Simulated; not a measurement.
Input for the program (plane-wave DFT, PAW):

```yaml
crystal:
  lattice:
    - [3.6586, 0.0, 0.0]
    - [0.0, 3.6586, 0.0]
    - [0.0, 0.0, 6.3061]
  atoms:
    - { symbol: Rb, position: [0.5, 0.5, 0.5] }
    - { symbol: Al, position: [0.0, 0.0, 0.0] }
    - { symbol: F, position: [0.5, 0.0, 0.0] }
    - { symbol: F, position: [0.0, 0.5, 0.0] }
    - { symbol: F, position: [0.0, 0.0, 0.277] }
    - { symbol: F, position: [0.0, 0.0, 0.723] }
basis:
  ecutwfc: 500
kpoints:
  mp_grid: { grid: [6, 6, 4] }
hamiltonian:
  xc: r2scan
scf:
  occupations: { method: gaussian, width: 0.02 }
output:
  forces: true
  stress: true
  eigenvalues: true
relax:
  adjacent_minimum: "off"
  f_tol: 0.005
  max_steps: 80
  cell: { stress_tol: 0.05 }
```

Command:
```bash
dft run input.yaml --threads 1 --pin off --max-ram 2560MiB --backend cpu --events-out ev --progress --plain --runs-dir out
```

Theory: DFT r2SCAN, scalar-relativistic, plane waves, PAW.

Part of what the program printed, abridged (iterations and final results):

```
SCF iter   1: F=—  HF=-7067.577207 eV  |F-HF|=—  |Δ(HF+E_count)|=         —  Δρ=7.54e-3  dr2=4.12e-2  dr2_τ=1.83e-1  ethr=1.77e-3  ⟨swp⟩=7.9  Hψ=4408  notcnv=0
SCF iter   2: F=—  HF=-7067.718440 eV  |F-HF|=—  |Δ(HF+E_count)|=   1.41e-1  Δρ=4.22e-3  dr2=4.09e-3  dr2_τ=1.40e-3  ethr=1.03e-4  ⟨swp⟩=3.0  Hψ=1837  notcnv=0  defer=54
SCF iter   3: F=—  HF=-7067.717982 eV  |F-HF|=—  |Δ(HF+E_count)|=   4.59e-4  Δρ=1.53e-3  dr2=8.50e-4  dr2_τ=1.71e-4  ethr=1.02e-5  ⟨swp⟩=2.1  Hψ=1350  notcnv=0  defer=54
SCF iter   4: F=—  HF=-7067.717857 eV  |F-HF|=—  |Δ(HF+E_count)|=   1.25e-4  Δρ=3.68e-4  dr2=7.19e-5  dr2_τ=7.56e-6  ethr=2.13e-6  ⟨swp⟩=2.0  Hψ=1090  notcnv=0  defer=54
SCF iter   5: F=—  HF=-7067.717836 eV  |F-HF|=—  |Δ(HF+E_count)|=   2.08e-5  Δρ=9.66e-5  dr2=3.64e-6  dr2_τ=5.99e-7  ethr=1.80e-7  ⟨swp⟩=2.0  Hψ=1225  notcnv=0  defer=54
SCF iter   6: F=—  HF=-7067.717836 eV  |F-HF|=—  |Δ(HF+E_count)|=   7.45e-7  Δρ=2.26e-5  dr2=2.73e-7  dr2_τ=3.41e-8  ethr=9.10e-9  ⟨swp⟩=2.1  Hψ=1280  notcnv=0  defer=54
SCF iter   7: F=-7067.717836 eV  HF=-7067.717836 eV  |F-HF|=1.43e-9  |Δ(HF+E_count)|=   5.40e-8  Δρ=4.47e-6  dr2=5.79e-9  dr2_τ=1.15e-9  ethr=2.50e-10  ⟨swp⟩=9.4  Hψ=3861  notcnv=0
SCF 1 converged in 7 iterations: F = -7067.717836 eV  dr2 = 5.79e-9
relax step   1: F+E_penalty+E_count = -7067.71783573 eV  Δ(F+E_penalty+E_count) = +0.000e0 eV  max|allowed force component| = 3.965e-1 eV/Å  Δτ_max = 0.0000 Å  P = +0.506 GPa  Ω = 84.409 Å³  (7 SCF iters, dr2 threshold 1.00e-7 eV, accepted)
Crystal: 6 atoms, lattice volume = 82.903 Å³
Basis set: ecut = 500 eV, 2103 PW (Γ), exchange–correlation on 108×108×192 points (64 copies of the dense FFT grid, shifted against one another)
Initial density: handed on by an earlier stage of this run
Initial wavefunctions: those handed on with the density
SCF iter   1: F=—  HF=-7067.783542 eV  |F-HF|=—  |Δ(HF+E_count)|=         —  Δρ=4.03e-3  dr2=4.44e-3  dr2_τ=1.99e-1  ethr=1.13e-5  ⟨swp⟩=2.4  Hψ=5026  notcnv=0
SCF iter   2: F=—  HF=-7067.723265 eV  |F-HF|=—  |Δ(HF+E_count)|=   6.03e-2  Δρ=2.13e-3  dr2=8.36e-4  dr2_τ=3.07e-4  ethr=1.11e-5  ⟨swp⟩=3.2  Hψ=1745  notcnv=0
SCF iter   3: F=—  HF=-7067.723412 eV  |F-HF|=—  |Δ(HF+E_count)|=   1.47e-4  Δρ=9.96e-4  dr2=1.89e-4  dr2_τ=6.11e-5  ethr=2.09e-6  ⟨swp⟩=2.1  Hψ=1315  notcnv=0
SCF iter   4: F=—  HF=-7067.723457 eV  |F-HF|=—  |Δ(HF+E_count)|=   4.48e-5  Δρ=3.05e-4  dr2=1.02e-5  dr2_τ=5.68e-6  ethr=4.73e-7  ⟨swp⟩=2.1  Hψ=1207  notcnv=0
SCF iter   5: F=-7067.723468 eV  HF=-7067.723469 eV  |F-HF|=1.46e-7  |Δ(HF+E_count)|=   1.19e-5  Δρ=3.63e-5  dr2=4.62e-7  dr2_τ=1.03e-7  ethr=1.50e-9  ⟨swp⟩=4.9  Hψ=4510  notcnv=0
SCF 2 converged in 5 iterations: F = -7067.723468 eV  dr2 = 4.62e-7
relax step   2: F+E_penalty+E_count = -7067.72346837 eV  Δ(F+E_penalty+E_count) = -5.633e-3 eV  max|allowed force component| = 8.492e-2 eV/Å  Δτ_max = 0.0387 Å  P = +0.741 GPa  Ω = 82.903 Å³  energy of the carried Pulay correction = +1.028e-3 eV  (5 SCF iters, dr2 threshold 6.00e-7 eV, accepted)
Crystal: 6 atoms, lattice volume = 83.643 Å³
Basis set: ecut = 500 eV, 2127 PW (Γ), exchange–correlation on 108×108×192 points (64 copies of the dense FFT grid, shifted against one another)
SCF iter   1: F=—  HF=-7067.713504 eV  |F-HF|=—  |Δ(HF+E_count)|=         —  Δρ=1.33e-3  dr2=6.10e-4  dr2_τ=2.14e-2  ethr=1.56e-6  ⟨swp⟩=2.5  Hψ=4867  notcnv=0
SCF iter   2: F=—  HF=-7067.725832 eV  |F-HF|=—  |Δ(HF+E_count)|=   1.23e-2  Δρ=7.33e-4  dr2=1.03e-4  dr2_τ=2.62e-5  ethr=1.52e-6  ⟨swp⟩=3.0  Hψ=1711  notcnv=0
SCF iter   3: F=—  HF=-7067.725843 eV  |F-HF|=—  |Δ(HF+E_count)|=   1.13e-5  Δρ=3.35e-4  dr2=2.00e-5  dr2_τ=5.71e-6  ethr=2.58e-7  ⟨swp⟩=2.1  Hψ=1329  notcnv=0
SCF iter   4: F=—  HF=-7067.725848 eV  |F-HF|=—  |Δ(HF+E_count)|=   4.33e-6  Δρ=7.89e-5  dr2=9.34e-7  dr2_τ=4.64e-7  ethr=4.99e-8  ⟨swp⟩=2.6  Hψ=1274  notcnv=0
SCF iter   5: F=-7067.725848 eV  HF=-7067.725848 eV  |F-HF|=6.25e-8  |Δ(HF+E_count)|=   7.56e-7  Δρ=1.71e-5  dr2=1.32e-7  dr2_τ=1.96e-8  ethr=1.50e-9  ⟨swp⟩=6.9  Hψ=3647  notcnv=0
SCF 3 converged in 5 iterations: F = -7067.725848 eV  dr2 = 1.32e-7
relax step   3: F+E_penalty+E_count = -7067.72584831 eV  Δ(F+E_penalty+E_count) = -2.380e-3 eV  max|allowed force component| = 1.185e-1 eV/Å  Δτ_max = 0.0123 Å  P = +0.337 GPa  Ω = 83.643 Å³  energy of the carried Pulay correction = +5.187e-4 eV  (5 SCF iters, dr2 threshold 6.00e-7 eV, accepted)
Crystal: 6 atoms, lattice volume = 83.949 Å³
Basis set: ecut = 500 eV, 2135 PW (Γ), exchange–correlation on 108×108×192 points (64 copies of the dense FFT grid, shifted against one another)
SCF iter   1: F=—  HF=-7067.725869 eV  |F-HF|=—  |Δ(HF+E_count)|=         —  Δρ=5.53e-4  dr2=1.53e-4  dr2_τ=1.17e-3  ethr=4.32e-7  ⟨swp⟩=3.0  Hψ=4391  notcnv=0
SCF iter   2: F=—  HF=-7067.726616 eV  |F-HF|=—  |Δ(HF+E_count)|=   7.47e-4  Δρ=2.04e-4  dr2=1.80e-5  dr2_τ=3.09e-6  ethr=3.83e-7  ⟨swp⟩=2.0  Hψ=1560  notcnv=0
SCF iter   3: F=—  HF=-7067.726617 eV  |F-HF|=—  |Δ(HF+E_count)|=   8.09e-7  Δρ=1.07e-4  dr2=4.58e-6  dr2_τ=6.95e-7  ethr=4.51e-8  ⟨swp⟩=2.0  Hψ=1290  notcnv=0
SCF iter   4: F=-7067.726617 eV  HF=-7067.726617 eV  |F-HF|=6.52e-8  |Δ(HF+E_count)|=   1.47e-7  Δρ=2.23e-5  dr2=1.69e-7  dr2_τ=4.62e-8  ethr=1.50e-9  ⟨swp⟩=3.6  Hψ=3719  notcnv=0
SCF 4 converged in 4 iterations: F = -7067.726617 eV  dr2 = 1.69e-7
relax step   4: F+E_penalty+E_count = -7067.72661694 eV  Δ(F+E_penalty+E_count) = -7.686e-4 eV  max|allowed force component| = 1.015e-2 eV/Å  Δτ_max = 0.0016 Å  P = -0.102 GPa  Ω = 83.949 Å³  energy of the carried Pulay correction = +3.109e-4 eV  (4 SCF iters, dr2 threshold 6.00e-7 eV, accepted)
Crystal: 6 atoms, lattice volume = 83.888 Å³
SCF iter   1: F=—  HF=-7067.726671 eV  |F-HF|=—  |Δ(HF+E_count)|=         —  Δρ=8.17e-5  dr2=4.84e-6  dr2_τ=4.99e-5  ethr=1.14e-8  ⟨swp⟩=3.0  Hψ=4382  notcnv=0
SCF iter   2: F=—  HF=-7067.726695 eV  |F-HF|=—  |Δ(HF+E_count)|=   2.42e-5  Δρ=3.51e-5  dr2=6.58e-7  dr2_τ=9.84e-8  ethr=1.14e-8  ⟨swp⟩=2.0  Hψ=1380  notcnv=0
SCF iter   3: F=—  HF=-7067.726695 eV  |F-HF|=—  |Δ(HF+E_count)|=   3.56e-8  Δρ=1.65e-5  dr2=1.20e-7  dr2_τ=1.86e-8  ethr=1.64e-9  ⟨swp⟩=2.0  Hψ=1290  notcnv=0
SCF iter   4: F=-7067.726695 eV  HF=-7067.726695 eV  |F-HF|=1.25e-10  |Δ(HF+E_count)|=   8.81e-9  Δρ=4.42e-6  dr2=8.74e-9  dr2_τ=2.07e-9  ethr=9.00e-11  ⟨swp⟩=6.0  Hψ=3460  notcnv=0
SCF 5 converged in 4 iterations: F = -7067.726695 eV  dr2 = 8.74e-9
relax step   5: F+E_penalty+E_count = -7067.72669467 eV  Δ(F+E_penalty+E_count) = -7.773e-5 eV  max|allowed force component| = 1.067e-4 eV/Å  Δτ_max = 0.0005 Å  P = -0.024 GPa  Ω = 83.888 Å³  energy of the carried Pulay correction = +3.518e-4 eV  (4 SCF iters, dr2 threshold 3.60e-8 eV, accepted)
Initial wavefunctions: pseudopotential atomic-orbital guess (no wavefunctions were taken with the density)
SCF iter   1: F=—  HF=-7067.726357 eV  |F-HF|=—  |Δ(HF+E_count)|=         —  Δρ=3.13e-5  dr2=8.76e-8  dr2_τ=3.96e-7  ethr=7.52e-8  ⟨swp⟩=3.5  Hψ=6839  notcnv=0
SCF iter   2: F=—  HF=-7067.726357 eV  |F-HF|=—  |Δ(HF+E_count)|=   1.54e-7  Δρ=1.52e-5  dr2=2.03e-8  dr2_τ=4.17e-8  ethr=2.19e-10  ⟨swp⟩=2.2  Hψ=1313  notcnv=0
SCF iter   3: F=—  HF=-7067.726357 eV  |F-HF|=—  |Δ(HF+E_count)|=   6.42e-8  Δρ=4.10e-6  dr2=6.48e-9  dr2_τ=1.34e-9  ethr=5.06e-11  ⟨swp⟩=2.0  Hψ=1350  notcnv=0
SCF iter   4: F=—  HF=-7067.726357 eV  |F-HF|=—  |Δ(HF+E_count)|=  6.82e-10  Δρ=6.11e-7  dr2=7.57e-11  dr2_τ=6.72e-11  ethr=1.62e-11  ⟨swp⟩=2.0  Hψ=1337  notcnv=0
SCF iter   5: F=-7067.726357 eV  HF=-7067.726357 eV  |F-HF|=4.73e-11  |Δ(HF+E_count)|=  1.93e-10  Δρ=3.77e-7  dr2=5.90e-11  dr2_τ=5.11e-12  ethr=1.00e-12  ⟨swp⟩=5.3  Hψ=2950  notcnv=0
SCF 6 converged in 5 iterations: F = -7067.726357 eV  dr2 = 5.90e-11
SCF converged after 5 iterations
Free energy (F): -7067.726357 eV
Harris-Foulkes:  -7067.726357 eV  (|F-HF|=4.73e-11)
Internal energy: -7067.726357 eV  (E = F + TS)
E sigma→0 (E₀):  -7067.726357 eV
Fermi energy:    5.417893 eV
--- Per-component energies (eV) ---
  E_band       = -250.021177
  E_kinetic    = 1059.741195
  E_local      = -3040.946919  (includes V_loc(G=0)·N_el)
  E_nonlocal   = 471.736397
  E_hartree    = 1094.077488
  E_xc         = -482.320246
  E_vxc        = -652.802124  (∫ρ·V_xc dr)
  E_paw        = -3921.349986  (= ΣΔE_a)
  E_vpaw       = -320.209072  (= ΣTr[D̂ρ^β])
  E_aug_tail   = 0.004380  (compensation charges beyond the density's cutoff)
  E_vtau       = 44.299682  (kinetic-family band-sum trace: ∫τ·v_τ [+ j·A + Jᵃ·Aᵃ] dr)
  E_ewald      = -2248.336065
  E_core_change = -0.332602  (= ΣΔE_core)
  E_smearing   =  0.000000  (= −TS)
--- Forces (eV/Å), atoms counted from 1 ---
  atom   1  Rb     0.00000000     0.00000000     0.00000000
  atom   2  Al     0.00000000     0.00000000     0.00000000
  atom   3  F      0.00000000     0.00000000     0.00000000
  atom   4  F      0.00000000     0.00000000     0.00000000
  atom   5  F      0.00000000     0.00000000     0.00023016
  atom   6  F      0.00000000     0.00000000    -0.00023016
--- Stress (GPa, compression-positive) ---
       -0.035473       0.000000       0.000000
        0.000000      -0.035473       0.000000
        0.000000       0.000000       0.008163
  P = ⅓ Tr σ = -0.0209 GPa (-0.209 kbar)
--- Band table (eV; the first three rows and the last of 30) ---
  k-point 0: bands = ["-21.9563", "-21.3828", "-20.3353", "-19.4762", "-19.3794", "-5.4169", "-5.0943", "-5.0943", "-3.2182", "-3.2182", "-1.6667", "-1.3100", "-0.0076", "0.1566", "0.1566", "0.5618", "0.5618", "0.7666", "0.9635", "0.9635", "9.4466", "11.2010", "12.1534", "14.2651", "14.5650", "15.9122"]
  k-point 1: bands = ["-21.9431", "-21.4003", "-20.3353", "-19.4919", "-19.3591", "-5.4093", "-5.0892", "-5.0892", "-3.2306", "-3.2306", "-1.8845", "-0.9201", "-0.0091", "0.1564", "0.1564", "0.5169", "0.5884", "0.5884", "0.9466", "0.9466", "9.9055", "11.2479", "12.0600", "13.2459", "15.2706", "15.9767"]
  k-point 2: bands = ["-21.9291", "-21.4188", "-20.3354", "-19.5037", "-19.3428", "-5.4015", "-5.0840", "-5.0840", "-3.2431", "-3.2431", "-2.0044", "-0.4845", "-0.0106", "0.1254", "0.1564", "0.1564", "0.6173", "0.6173", "0.9272", "0.9272", "11.0145", "11.0819", "11.2961", "12.9335", "15.4602", "16.0461"]
  k-point 29: bands = ["-21.7305", "-20.7226", "-20.7226", "-19.5312", "-19.5109", "-5.8448", "-5.8448", "-5.2754", "-4.8424", "-1.9863", "-1.3320", "-1.1561", "-1.1561", "-1.0409", "0.2913", "0.2913", "0.3008", "0.9714", "1.3825", "1.3825", "12.7716", "12.9409", "13.5717", "13.5717", "15.8225", "16.5732"]
--- Relaxed structure (5 steps of the walk, 5 accepted, 1 SCFs on fresh bases) ---
  F+E_penalty+E_count = -7067.72635663 eV   max|allowed force component| = 2.302e-4 eV/Å   (the final SCF, on the basis selected at the relaxed cell)
  cell:  # Å, volume = 83.8885 Å³
    - [3.65900200, 0.0, 0.0]
    - [0.0, 3.65900200, 0.0]
    - [0.0, 0.0, 6.26580564]
  atoms:
    - { symbol: Rb, position: [0.49999999, 0.49999999, 0.5] }
    - { symbol: Al, position: [0.0, 0.0, 0.0] }
    - { symbol: F, position: [0.49999999, 0.0, 0.0] }
    - { symbol: F, position: [0.0, 0.49999999, 0.0] }
    - { symbol: F, position: [0.0, 0.0, 0.28135205] }
    - { symbol: F, position: [0.0, 0.0, 0.71864794] }
```

The relaxation met its thresholds.

Time: 2.1 min on 1 thread of Intel(R) Xeon(R) Processor @ 2.50GHz (Skylake/Cascade Lake), with other jobs on the host, peak memory 0.55 GiB.